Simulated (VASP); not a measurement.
B2W under changes of volume

One of the cells (8.554 Å³/atom); the others are scaled copies at fixed shape and fractional positions:

```
CELL_PARAMETERS angstrom
2.99837 0.00000 0.00000
-1.49919 2.59667 0.00000
0.00000 0.00000 3.29607
ATOMIC_POSITIONS crystal
W 0.00000 0.00000 0.00000
B 0.66667 0.33333 0.50000
B 0.33333 0.66667 0.50000
```

* Program: VASP 6.6.1
* Functional: LDA
* Potentials or basis: VASP PAW LDA potentials, release 64 (W_sv, B)
* Cutoff: 520 eV
* k mesh: 8 × 8 × 8
* Occupations: fermi-dirac, width 0.05 eV
* Spin: no spin polarisation

```tsv
volume (Å³/atom)	energy over the lowest point (meV/atom)	pressure (GPa)
8.212	16.34	15.7
8.383	3.98	7.5
8.554	0.00	0.0
8.725	?	?
8.896	14.06	-12.8
```

**Question.** What does the run at 8.725 Å³/atom give?

**Answer.** Energy over the lowest point 3.60 meV/atom; pressure -6.7 GPa.

Worked out: A Birch-Murnaghan fit of order 2 (a polynomial in V^(-2/3)) to the other rows has its minimum at 8.56 Å³/atom with B0 = V·E''(V) = 355 GPa at fixed shape and positions, which overstates the stiffness. It gives 3.60 meV/atom at 8.725 Å³/atom, against the run's 3.60, and -dE/dV = -6.7 GPa, against -6.7.

Energies are extrapolated to zero smearing.

Timing: 5 timed runs behind this (LDA equation of state; inputs of 3 atoms) needed 24 to 31 s of wall time each (median 27 s), on one MPI rank of AMD EPYC 7R43 (Zen 3). Launch command: `mpirun -np 1 vasp_std > vasp.out`. The hosts were shared, so the times are rough.
